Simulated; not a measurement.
# TiO2: relaxing cell and atoms

Aim: for TiO2, one run (relaxing cell and atoms).

Method: DFT PBE+D3(BJ), scalar-relativistic, plane waves, PAW.

**What was measured.**

**Q: What are the cell and the bond lengths?**

A: Anatase is tetragonal, space group I4₁/amd, with compiled cell edges a = 3.7842 Å and c = 9.5146 Å [6]. A compiled EXAFS result, taken at the Ti K edge, puts the six nearest oxygens at an average of 1.97 Å from titanium [7]; the shell in fact consists of four shorter and two slightly longer bonds. The handbook density of 3.84 g/cm³ [8] is a little over 1% below what this cell implies for stoichiometric TiO₂. The density therefore suits a rough check only.

**Q: Where does direct optical absorption set in?**

A: Ellipsometry at 20 K on an undoped single crystal shows a sharp peak at 3.79 eV for light polarized perpendicular to c, with an Urbach tail below it, and a broader feature at 4.61 eV [5]. For light polarized along c the peak is at 4.13 eV [5]. The 3.79 and 4.13 eV peaks stay in place in a crystal n-doped to 2 × 10¹⁹ cm⁻³ [5]. The source reports strongly bound excitons in anatase [5], so the 3.79 eV peak is not the direct quasiparticle gap, which lies higher by roughly 0.2 eV. The smallest gap is indirect and lies below the peak.

**Q: Where are the Raman lines?**

A: In a commercial powder with crystallites of about 200 nm, excited at 514.5 nm, the Eg modes are at 143.0 (at 298 K), 197.8 and 638.4 cm⁻¹, and the lower B1g mode is at 394.8 cm⁻¹, all at room temperature and within ±0.6 cm⁻¹ [2]. A single position, 516.1 cm⁻¹, is given for both A1g and the upper B1g mode [2], so it cannot test the splitting between them.

**Q: How do the infrared modes respond to strain?**

A: Single-crystal values quoted from earlier work put the two transverse Eu modes at 262.0 and 435 cm⁻¹, and the A2u mode at 367 cm⁻¹ [9]. Epitaxial films on (110) NdGaO₃, stretched in the plane and compressed along c, have lower Eu frequencies at room temperature. In a 20 nm film strained by 1.67% along a and 1.44% along b, the lower mode is at 242.7 or 244.6 cm⁻¹, depending on polarization, and the upper one at 425.8 or 424.9 cm⁻¹ [9]. In films of 80 and 100 nm, with strains of 0.8% or less, the lower mode lies between 252.8 and 257.3 cm⁻¹ [9]. The source regards the shifts in these two films as equal within error, and argues from the small Eu shifts that a dramatic softening of the A2u mode is unlikely [9].

**Q: What is its thermochemistry at room temperature?**

A: Compiled values give an enthalpy of formation from the elements of −224.6 kcal/mol at 298.15 K [1], a standard entropy of 49.9 J/(mol K) at 298 K [3] and a heat capacity Cp of 55.3 J/(mol K) at 298.15 K [4]. The enthalpy is too coarse a test for the energy difference between anatase and rutile, which is only a few kJ/mol.

Sources

[1] a printed reference work, on thermochemical properties of inorganic elements and compounds
[2] "Contactless Temperature Sensing at the Microscale Based on Titanium Dioxide Raman Thermometry" (2021, doi:10.3390/bios11040102)
[3] a printed reference work, on thermochemistry of titanium hydride, halides, oxides, carbide, nitride
[4] a printed reference work, on heat capacities of inorganic compounds
[5] "Strongly bound excitons in anatase TiO2 single crystals and nanoparticles" (2016, arXiv:1601.01244)
[6] a printed reference work, on octahedral connectivity and titanium dioxide polymorph structures
[7] a printed reference work, on structure of silica sonogels and aerogels
[8] a printed reference work, on physical properties and thermochemistry of common oxides
[9] "No clear evidence of ferroelectric order in tensile-strained anatase-TiO2 thin films grown on (110) NdGaO3 substrates" (2016, arXiv:1602.02571)

Compared below:

From a printed reference work, textbook, for a bulk crystal of TiO2: lattice constant a 3.7842 Å; lattice constant c 9.5146 Å.

The runs below are set against these values where they give the same quantity.

### 1 The system as given

It takes space group I4_1/amd (No. 141, tetragonal). Conventional cell: a = 3.799 Å, b = 3.799 Å, c = 9.697 Å, α = 90.00°, β = 90.00°, γ = 90.00°. Around Ti (site symmetry -4m2) lie 6 O at 1.95 to 2.00 Å. O (site symmetry 2mm) has 3 Ti at 1.95 to 2.00 Å as nearest neighbours.

Coordinates:

```cif
data_structure
_symmetry_space_group_name_H-M 'I4_1/amd:1'
_symmetry_Int_Tables_number 141
_cell_length_a 3.7992
_cell_length_b 3.7992
_cell_length_c 9.6970
_cell_angle_alpha 90.000
_cell_angle_beta 90.000
_cell_angle_gamma 90.000
_cell_volume 139.97
loop_
_atom_site_label
_atom_site_type_symbol
_atom_site_symmetry_multiplicity
_atom_site_Wyckoff_symbol
_atom_site_fract_x
_atom_site_fract_y
_atom_site_fract_z
_atom_site_occupancy
Ti1 Ti 4 a 0.00000 0.00000 0.00000 1
O1 O 8 e 0.00000 0.00000 0.20650 1
```

### 2 Relaxing cell and atoms: TiO2, no spin

Contents of input.yaml:

```yaml
crystal:
  lattice:
    - [-1.899607, 1.899607, 4.848511]
    - [1.899607, -1.899607, 4.848511]
    - [1.899607, 1.899607, -4.848511]
  atoms:
    - { symbol: Ti, position: [0.0, 0.0, 0.0] }
    - { symbol: Ti, position: [0.75, 0.25, 0.5] }
    - { symbol: O, position: [0.206495, 0.206495, 0.0] }
    - { symbol: O, position: [0.956495, 0.456495, 0.5] }
    - { symbol: O, position: [0.543505, 0.043505, 0.5] }
    - { symbol: O, position: [0.793505, 0.793505, 0.0] }
scf:
  occupations: { method: gaussian, width: 0.02 }
output:
  forces: true
  stress: true
  eigenvalues: true
  write_density: true
  write_potential: true
  elf: true
  volumetric_format: npy
kpoints:
  mp_grid: { grid: [10, 10, 10] }
hamiltonian:
  xc: pbe
  dispersion: d3bj
relax:
  f_tol: 0.01
  adjacent_minimum: "off"
  cell: { stress_tol: 0.05 }
```

On the command line:

```sh
dft run input.yaml --threads 2 --pin off --max-ram 6144MiB --backend cpu --events-out ev --progress --plain --runs-dir out
```

What it wrote:

```text
Warning: RAYON_NUM_THREADS=2 ignored (pool sized by the plan → 2); use --threads N
Engine: dft, x86_64-unknown-linux-gnu
Pseudopotentials: kind: paw
Pseudopotential: Ti, paw, valence charge 12, recommended cutoff 420 eV (normal), Ti.paw
Pseudopotential: O, paw, valence charge 6, recommended cutoff 420 eV (normal), O.paw
Functional definition: PBE
  parameter kappa = 0.804
  parameter beta = 0.06672455060314922
  exchange = pbe_x(kappa = kappa, mu = beta*pi^2/3)
  correlation = pbe_c(beta = beta)
Crystal: 6 atoms, lattice volume = 69.984 Å³
Basis set: ecut = 420 eV, 1365 PW (Γ), exchange–correlation on 80×80×80 points (8 copies of the dense FFT grid, shifted against one another)
Bands: 30, of which v1, the nominal top of the filled ones, is band 24 counted from 1 (23 counted from 0)
Symmetry: 16 space group operations
Space group: I41/amd (ITA 141), of the structure as read, at distance tolerance 4.1e-5 Å
k-points: 102 of 1000
Non-local potential: Ti, projectors of the file, l = 0: 3, l = 1: 2, l = 2: 3, l = 3: 1
Non-local potential: O, projectors of the file, l = 0: 2, l = 1: 2, l = 2: 1
PAW form: soft (Blöchl's): semilocal exchange-correlation on the pseudo side does not see the compensation charge
PAW one-centre angular grid: Ti, 590 points (default); XC on 64 Gauss nodes
PAW one-centre angular grid: O, 110 points (default); XC on 64 Gauss nodes
Initial density: superposition of atomic densities (neutral atoms: chi_scale 0, normalization atom), corrected by the library's trained network
Initial wavefunctions: pseudopotential atomic-orbital guess
Functional: x = pbe(κ = 0.804, μ = 0.2195149727645171), c = pbe(β = 0.06672455060314922)
SCF iter   1: F=—  HF=-7278.814509 eV  |F-HF|=—  |Δ(HF+E_count)|=         —  Δρ=3.24e-3  dr2=2.14e-3  ethr=1.77e-3  ⟨swp⟩=5.3  Hψ=12695  notcnv=0
preconditioner: auto → Resta (q_TF=auto, 2.562 Å⁻¹)  ε∞=8.0  [insulator: Δε(μ)=2.140 eV  Ē_g=9.506 eV  σ=0.020 eV  W_gap=1.00  n_scr=22 (ndim 8)  ℏωp=25.1 eV  f_vac=0.107  D(μ)=0.00/eV (n_scr^D=0)  ε∞_Penn≈8.0]
SCF iter   2: F=—  HF=-7278.815881 eV  |F-HF|=—  |Δ(HF+E_count)|=   1.37e-3  Δρ=1.73e-3  dr2=6.35e-4  ethr=4.46e-6  ⟨swp⟩=2.1  Hψ=5563  notcnv=0  defer=173
SCF iter   3: F=—  HF=-7278.816549 eV  |F-HF|=—  |Δ(HF+E_count)|=   6.67e-4  Δρ=8.56e-4  dr2=3.72e-4  ethr=1.32e-6  ⟨swp⟩=2.0  Hψ=4519  notcnv=0  defer=173
SCF iter   4: F=—  HF=-7278.816612 eV  |F-HF|=—  |Δ(HF+E_count)|=   6.33e-5  Δρ=1.50e-4  dr2=1.19e-5  ethr=7.74e-7  ⟨swp⟩=2.0  Hψ=3966  notcnv=0  defer=173
SCF iter   5: F=—  HF=-7278.816533 eV  |F-HF|=—  |Δ(HF+E_count)|=   7.85e-5  Δρ=4.76e-5  dr2=1.17e-6  ethr=2.49e-8  ⟨swp⟩=2.4  Hψ=4806  notcnv=0  defer=173
SCF iter   6: F=-7278.816535 eV  HF=-7278.816534 eV  |F-HF|=2.30e-7  |Δ(HF+E_count)|=   1.10e-6  Δρ=1.42e-5  dr2=9.41e-8  ethr=2.08e-10  ⟨swp⟩=10.1  Hψ=21274  notcnv=0
SCF 1 converged in 6 iterations: F = -7278.816535 eV  dr2 = 9.41e-8
relax step   1: F+E_penalty+E_count = -7278.81653463 eV  Δ(F+E_penalty+E_count) = +0.000e0 eV  max|allowed force component| = 7.416e-3 eV/Å  Δτ_max = 0.0000 Å  P = -3.268 GPa  Ω = 69.984 Å³  (6 SCF iters, dr2 threshold 1.00e-7 eV, accepted)
[... from here on, the SCF cycles and remarks between the steps are left out ...]
relax step   2: F+E_penalty+E_count = -7278.83173499 eV  Δ(F+E_penalty+E_count) = -1.520e-2 eV  max|allowed force component| = 1.950e-2 eV/Å  Δτ_max = 0.0063 Å  P = -0.955 GPa  Ω = 69.130 Å³  energy of the carried Pulay correction = +3.611e-3 eV  (6 SCF iters, dr2 threshold 6.00e-7 eV, accepted)
relax step   3: F+E_penalty+E_count = -7278.83492985 eV  Δ(F+E_penalty+E_count) = -3.195e-3 eV  max|allowed force component| = 8.849e-3 eV/Å  Δτ_max = 0.0052 Å  P = +0.084 GPa  Ω = 68.724 Å³  energy of the carried Pulay correction = +5.344e-3 eV  (5 SCF iters, dr2 threshold 6.00e-7 eV, accepted)
relax step   4: F+E_penalty+E_count = -7278.83502205 eV  Δ(F+E_penalty+E_count) = -9.219e-5 eV  max|allowed force component| = 9.753e-4 eV/Å  Δτ_max = 0.0018 Å  P = +0.008 GPa  Ω = 68.722 Å³  energy of the carried Pulay correction = +5.360e-3 eV  (5 SCF iters, dr2 threshold 4.31e-8 eV, accepted)
relax step   5: F+E_penalty+E_count = -7278.83508032 eV  Δ(F+E_penalty+E_count) = -5.827e-5 eV  max|allowed force component| = 1.458e-4 eV/Å  Δτ_max = 0.0008 Å  P = +0.001 GPa  Ω = 68.713 Å³  energy of the carried Pulay correction = +5.402e-3 eV  (5 SCF iters, dr2 threshold 1.17e-8 eV, accepted)
relax step   6: F+E_penalty+E_count = -7278.83045151 eV  Δ(F+E_penalty+E_count) = +4.629e-3 eV  max|allowed force component| = 8.710e-5 eV/Å  Δτ_max = 0.0000 Å  P = -0.132 GPa  Ω = 68.713 Å³  stress off target by 1.78e-1 GPa  SCF on the basis re-selected at this cell (its energy is not comparable with the rows above)  (7 SCF iters)
relax step   7: F+E_penalty+E_count = -7278.83073257 eV  Δ(F+E_penalty+E_count) = -2.811e-4 eV  max|allowed force component| = 1.730e-5 eV/Å  Δτ_max = 0.0012 Å  P = -0.003 GPa  Ω = 68.655 Å³  energy of the carried Pulay correction = +2.463e-4 eV  (5 SCF iters, dr2 threshold 7.93e-8 eV, accepted)
relax step   8: F+E_penalty+E_count = -7278.83040267 eV  Δ(F+E_penalty+E_count) = +3.299e-4 eV  max|allowed force component| = 3.117e-5 eV/Å  Δτ_max = 0.0000 Å  P = -0.006 GPa  Ω = 68.655 Å³  stress off target by 1.46e-2 GPa  SCF on the basis re-selected at this cell (its energy is not comparable with the rows above)  (5 SCF iters)
basis re-selected at this cell: Δ(F+E_penalty+E_count) = +3.299e-4 eV, ΔP = -0.004 GPa vs the last step (what re-selecting the basis moved, of the pressure what is left beyond the Pulay correction that the steps carried, after the strain that the cell walked since its last selection, with what the two solves' SCF thresholds leave and, on support functions, any second-order correction that the steps lacked; it is no measure of the basis error at this ecutwfc). This SCF's stress stands 1.46e-2 GPa from its target on what of the cell is left free (relax.cell.stress_tol is 5.00e-2 GPa) and its largest allowed force component is 3.12e-5 eV/Å (relax.f_tol is 1.00e-2 eV/Å): within both
SCF converged after 5 iterations
Free energy (F): -7278.830403 eV
Harris-Foulkes:  -7278.830403 eV  (|F-HF|=8.19e-12)
Internal energy: -7278.830403 eV  (E = F + TS)
E sigma→0 (E₀):  -7278.830403 eV
Fermi energy:    8.291131 eV
--- Per-component energies (eV) ---
  E_band       = -459.878178
  E_kinetic    = 1247.265499
  E_local      = -3579.239462  (includes V_loc(G=0)·N_el)
  E_nonlocal   = 196.493921
  E_hartree    = 1387.721443
  E_xc         = -492.678203
  E_vxc        = -623.915873  (∫ρ·V_xc dr)
  E_paw        = -2722.116645  (= ΣΔE_a)
  E_vpaw       = -475.935144  (= ΣTr[D̂ρ^β])
  E_aug_tail   = 0.010081  (compensation charges beyond the density's cutoff)
  E_ewald      = -3314.942402
  E_disp       = -1.344636  (pairwise vdW)
  E_smearing   = -0.000000  (= −TS)
  E_closure    = 0.000000  (closes the sum)
  Σ components = -7278.830403   (vs F -7278.830403, Δ=0.00e0)
--- Forces (eV/Å), atoms counted from 1 ---
  atom   1  Ti    -0.00000000     0.00000000    -0.00000000
  atom   2  Ti     0.00000000     0.00000000     0.00000000
  atom   3  O     -0.00000000    -0.00000000     0.00003117
  atom   4  O      0.00000000    -0.00000000     0.00003117
  atom   5  O      0.00000000    -0.00000000    -0.00003117
  atom   6  O      0.00000000    -0.00000000    -0.00003117
  max |Σ_I F_I| component: 1.65e-17 eV/Å
--- Stress (GPa, compression-positive) ---
       -0.002106      -0.000000       0.000000
       -0.000000      -0.002106      -0.000000
        0.000000      -0.000000      -0.014611
  P = ⅓ Tr σ = -0.0063 GPa (-0.063 kbar)
--- Band table (eV; the first three rows and the last of 102) ---
  k-point 0: bands = ["-49.1275", "-49.0693", "-25.5923", "-25.3633", "-25.3633", "-25.2945", "-25.2945", "-25.2096", "-10.3963", "-9.3884", "-9.2591", "-8.9166", "3.3199", "3.4471", "3.4471", "3.8089", "5.1863", "5.1863", "5.2400", "6.4556", "6.4556", "6.4562", "6.7725", "6.7725", "9.3527", "10.0681", "11.2061", "11.2061", "11.2302", "11.2302"]
[... 3 lines left out ...]
--- Relaxed structure (6 steps of the walk, 6 accepted, 2 SCFs on fresh bases) ---
  F+E_penalty+E_count = -7278.83040267 eV   max|allowed force component| = 3.117e-5 eV/Å   (the final SCF, on the basis selected at the relaxed cell)
  cell:  # Å, volume = 68.6548 Å³
    - [-1.8935411527890575, 1.8935411527890575, 4.786978544239482]
    - [1.8935411527890575, -1.8935411527890575, 4.786978544239482]
    - [1.8935411527890575, 1.8935411527890575, -4.786978544239482]
  atoms:
    - { symbol: Ti, position: [-1.4907699463271706e-20, -1.4907699463271592e-20, 1.8692989312862955e-34] }
    - { symbol: Ti, position: [0.75, 0.24999999999999997, 0.4999999999999999] }
    - { symbol: O, position: [0.20806797334177615, 0.20806797334177615, -6.255355493881064e-35] }
    - { symbol: O, position: [0.9580679733417758, 0.458067973341776, 0.5] }
    - { symbol: O, position: [0.5419320266582238, 0.04193202665822388, 0.4999999999999999] }
    - { symbol: O, position: [0.791932026658224, 0.791932026658224, 1.704548528066472e-34] }
```

Run time: 55 s. Hardware: 2 threads of AMD EPYC 7R43 (Zen 3), shared host; peak memory 0.55 GiB.

The steps of the relaxation:

| step | energy from step 1 (eV/cell) | largest force component (eV/Å) | pressure (GPa) | volume (Å³) |
| --- | --- | --- | --- | --- |
| 1 | 0.0000 | 0.0074 | -3.27 | 69.98 |
| 2 | -0.0152 | 0.0195 | -0.95 | 69.13 |
| 3 | -0.0184 | 0.0088 | 0.08 | 68.72 |
| 4 | -0.0185 | 0.0010 | 0.01 | 68.72 |
| 5 | -0.0185 | 0.0001 | 0.00 | 68.71 |
| 6 | -0.0139 | 0.0001 | -0.13 | 68.71 |
| 7 | -0.0142 | 0.0000 | 0.00 | 68.65 |
| 8 | -0.0139 | 0.0000 | -0.01 | 68.65 |

Step 1 is the start. Steps 6, 8 each repeat the geometry before them on a plane-wave basis chosen anew, so the energy can jump there without any move.

Lengths and angles in the start's conventional setting:

|  | before | after | change |
| --- | --- | --- | --- |
| a (Å) | 3.799 | 3.787 | -0.3 % |
| b (Å) | 3.799 | 3.787 | -0.3 % |
| c (Å) | 9.697 | 9.574 | -1.3 % |
| volume (Å³/atom) | 11.66 | 11.44 | -1.9 % |
| shortest distance (Å) | 1.946 | 1.936 | -0.5 % |
| space group (0.01 Å) | I4_1/amd | I4_1/amd | same |

The run keeps the 16 symmetry operations of the start, so it could not have lowered the symmetry.

The maps below are laid out on this run's own conventional cell (a, b, c = 3.787, 3.787, 9.574 Å).

Density in a lattice plane of the grid's cell (edges 3.79 and 9.57 Å, at 0.000 of the third edge), which holds Ti and O.

Ten even steps from '0' (0.02 e/Å³) to '9' (10.02 e/Å³):
```
5301474103
0000121000
2100000001
7410353014
4201797102
0000353000
0000000000
0000121000
0000474000
0000242000
0000000000
0000000000
0000000000
0000000000
4200000002
7400000004
2100000001
0000000000
5300000003
9710242017
```
Columns run along the first of these edges and rows up along the second, over one cell in 10 and 20 even steps from the bottom left corner. Atoms in the plane (fractional): Ti at (0.00, 0.00), Ti at (0.50, 0.75), O at (0.00, 0.21), O at (0.50, 0.96), O at (0.50, 0.54), O at (0.00, 0.79).

ELF in the same plane.

Values, 12 rows by 6 columns:
```
0.35 0.08 0.73 0.72 0.72 0.08
0.72 0.73 0.08 0.35 0.08 0.72
0.75 0.70 0.58 0.00 0.58 0.70
0.37 0.08 0.09 0.35 0.09 0.09
0.01 0.22 0.80 0.72 0.80 0.22
0.00 0.15 0.79 0.75 0.79 0.15
0.01 0.01 0.15 0.37 0.16 0.01
0.37 0.15 0.01 0.01 0.01 0.16
0.75 0.79 0.15 0.00 0.15 0.79
0.72 0.80 0.22 0.01 0.22 0.80
0.35 0.09 0.08 0.37 0.09 0.09
0.00 0.58 0.70 0.75 0.70 0.58
```
Columns run along the first of these edges and rows up along the second, over one cell in 6 and 12 even steps from the bottom left corner. Atoms in the plane (fractional): Ti at (0.00, 0.00), Ti at (0.50, 0.75), O at (0.00, 0.21), O at (0.50, 0.96), O at (0.50, 0.54), O at (0.00, 0.79).

Both are smooth fields of the valence electrons: close to the nuclei they are not physical.

The highest ELF values outside the cores: 0.84 in the shell around O, 0.6 Å from O.

### 3 Summary of results

```
step  volume (Å³/atom)  pressure (GPa)  energy (eV)  gap on the mesh (eV)  time
   2             11.44             0.0    -7278.830                  2.12  55 s
```

```
                           quantity                                                                      value
relaxed cell, step 2 (conventional)  a = 3.787 Å, b = 3.787 Å, c = 9.574 Å, α = 90.00°, β = 90.00°, γ = 90.00°
```

Against the measured lattice constant a of TiO2, 3.7842 Å (a printed reference work, textbook), the calculated 3.787 Å is off by +0.1 %. Against the measured lattice constant c of TiO2, 9.5146 Å (a printed reference work, textbook), the calculated 9.574 Å is off by +0.6 %. That is the cell relaxed with PBE+D3(BJ), without thermal expansion or zero-point motion.

These are semilocal Kohn-Sham gaps, which aren't the measured quantity. Such gaps usually fall short of the measured ones.
